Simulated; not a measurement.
The calculation used DFT PBE, scalar-relativistic, plane waves, PAW. Settings: cutoff 420 eV, Γ-centred meshes no coarser than 0.19 Å⁻¹ for metals and 0.3 Å⁻¹ for insulators (2π included), Gaussian smearing.

These are static lattice energies at zero pressure. Larger cells and other orderings weren't all tried, so the list isn't exhaustive. The k mesh leaves about 4 meV/atom of noise in metals. Spin–orbit coupling is left out. No run is spin-polarised.

6 distinct structures were compared, and only named types are asked about.

Q: Which is lower for IF3, the BiF3 (D0_3) or the TiAl3 (D0_22) structure, and by how much?

A: The TiAl3 (D0_22) structure, by 93 meV/atom. It takes 12.5 Å³/atom against 12.8.

Q: Which is lower for IF3, the Cu3Au (L1_2) or the TiAl3 (D0_22) structure, and by how much?

A: The TiAl3 (D0_22) structure, by 14 meV/atom. It takes 12.5 Å³/atom against 12.3.

Q: Which is lower for IF3, the Cu3Au (L1_2) or the ReO3 structure, and by how much?

A: The ReO3 structure, by 507 meV/atom. It takes 23.5 Å³/atom against 12.3.

Time and hardware: 8 of the runs behind this (inputs of 2 to 16 atoms) took 5.6 s to 3.5 min of wall time each (median 27 s), on 1 to 4 threads of Arm Neoverse V1 or Intel Xeon 6975P-C (Granite Rapids), where recorded. Some hosts were shared with other jobs. The program was a development build.
